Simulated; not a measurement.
Input and command of a calculation (plane waves; scalar-relativistic PAW potentials unless the input names others):

```yaml
crystal:
  lattice:
    - [3.1769575189, -3.275492056, 0.0]
    - [3.1769575189, 3.275492056, 0.0]
    - [0.0, 0.0, 3.0498588134]
  atoms:
    - { symbol: Al, position: [0.5, 0.5, 0.5] }
    - { symbol: Sb, position: [0.0, 0.0, 0.0] }
    - { symbol: O, position: [0.6881432346, 0.6881432346, 0.0] }
    - { symbol: O, position: [0.7983830712, 0.2016169288, 0.5] }
    - { symbol: O, position: [0.2016169288, 0.7983830712, 0.5] }
    - { symbol: O, position: [0.3118567654, 0.3118567654, 0.0] }
basis:
  ecutwfc: 420
kpoints:
  mp_grid: { grid: [6, 6, 10] }
hamiltonian:
  xc: pbe
scf:
  occupations: { method: gaussian, width: 0.02 }
  max_iter: 80
output:
  forces: true
  EIGENVALUES: true
  stress: true
```

```bash
dft run input.yaml --threads 1 --pin off --max-ram 2560MiB --backend cpu --events-out ev --progress --plain --runs-dir out
```

Q: Will this input run?

A: The program refuses it, because of a misspelt key (the key output.eigenvalues typed as EIGENVALUES). With the key spelt rightly it is accepted.

Abridged log:
```
Error: YAML parse error: error: line 24 column 3: unknown field `EIGENVALUES`, expected one of write_density, write_potential, write_potential_components, volumetric_format, write_bands, fatbands, populations, hubbard, elf, band_densities, bader, dos, optics, efg, charged_corrections, wannier, polarization, topological_invariants, transmission, current_voltage, crpa, pair_interaction, rpa_energy, embedding, core_levels, xc_energy_on_converged_density, boltztrap, local_orbitals, orbitals, eigenstates, states_by_energy, atomic_orbital_hamiltonian, active_space, given_orbital_levels, support_matr ...
  --> <input>:24:3
   |
22 | output:
23 |   forces: true
24 |   EIGENVALUES: true
   |   ^ unknown field `EIGENVALUES`, expected one of write_density, write_potential, write_potential_components, volumetric_format, write_bands, fatbands, populations, hubbard, elf, band_densities, bader, dos, optics, efg, charged_corrections, wannier, polarization, topological_invariants, transmission, current_voltage, crpa, pair_interaction, rpa_energy, embedding, core_levels, xc_energy_on_converged_density, boltztrap, local_orbitals, orbitals, eigenstates, states_by_energy, atomic_orbital_hamiltonian, active_space, given_orbital_levels, support_matrices, forces, stress, cutoff_correction,  ...
25 |   stress: true
   |
```